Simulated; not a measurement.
# TiSe (P6_3/mmc): equation of state

How stiff is TiSe in PBEsol, and what volume does it want? The cell is scaled to several volumes.

Program: an electronic-structure code. These are calculated values, not measurements. Logs are shortened: lines on timing, memory, paths and dates and some standing lists are left out, and cuts for length are marked.

## (1) The structure

Symmetry: P6_3/mmc, No. 194, hexagonal system. The conventional cell has a = 3.559 Å, b = 3.559 Å, c = 6.220 Å, α = 90.00°, β = 90.00°, γ = 120.00°. Around Se (site symmetry -6m2) lie 6 Ti at 2.58 Å. Ti (site symmetry -3m) has 6 Se at 2.58 Å as nearest neighbours.

## (2) Equation of state, PBEsol

Potentials or basis: all-electron LAPW, scalar-relativistic.

No new run: the results of the series are fitted here.

What came out:

| Property | Result |
| --- | --- |
| Equilibrium volume | 16.97 Å³/atom |
| Bulk modulus at fixed shape and positions | 123 GPa |
| Pressure derivative of the bulk modulus | 4.5 |

Energy against volume, from the lowest point:
```tsv
volume (Å³/atom)	energy (meV/atom)
16.034	21.67
16.375	8.27
16.716	1.26
17.058	0.00
17.399	3.88
17.740	12.35
18.081	24.95
```

Caveat: the cell was scaled at fixed shape and fractional positions, which overstates the stiffness of a crystal with free parameters, most of all of layers and chains.

The PBEsol equation of state behind this (4 atoms in its input) needed 1.9 min of wall time on 2 threads of Arm Neoverse V1. The host was shared, so the time is rough. The program was a development build.
